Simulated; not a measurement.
## InAs: strain energy, fitted

InAs, P6_3mc, a = 4.295 Å, c = 7.058 Å. This isn't the usual stable structure of the compound. The program: PBEsol, PAW, 420 eV, Γ-centred 12×12×8 mesh on 4 atoms, Gaussian smearing 0.10 eV; no spin polarisation. Series: biaxial strain in the a-b plane, c and atoms relaxed; x is the strain in per cent. y is the free energy over the unstrained cell, V0 = 28.182 Å³/atom.

| x (%) | y (meV/atom) |
| --- | --- |
| -4.5 | 45.18 |
| -3.0 | 19.61 |
| -1.5 | 4.78 |
| 0.0 | 0.00 |
| 1.5 | ? |
| 3.0 | 17.52 |
| 4.5 | 38.03 |

Question: Fit y = c2 x² + c3 x³ to the other rows, turn c2 into a modulus, and predict the missing energy.

Answer: Least squares on the rows shown. y = 2.0560 x² − 0.039193 x³. In eV per unit strain² c2 is 20.56; M is the biaxial modulus (E = M V0 ε²): 20.56 × 160.2 / (28.182) = 117 GPa. At x = 1.5 the fit asked for gives 4.49 meV/atom. The run gave 4.52 meV/atom, so the fit is 0.03 meV/atom too low, within the rms miss on the fitted rows (0.04 meV/atom).

Wall-clock times with 4 atoms in the input, where recorded: PBEsol single point, 31 s; PBEsol cell relaxation (6 runs), 2.5 to 3.4 min each. They ran on one thread of Arm Neoverse V1. The times give a sense of scale, and aren't a controlled comparison. The hosts were shared with other jobs. The program was a development build.
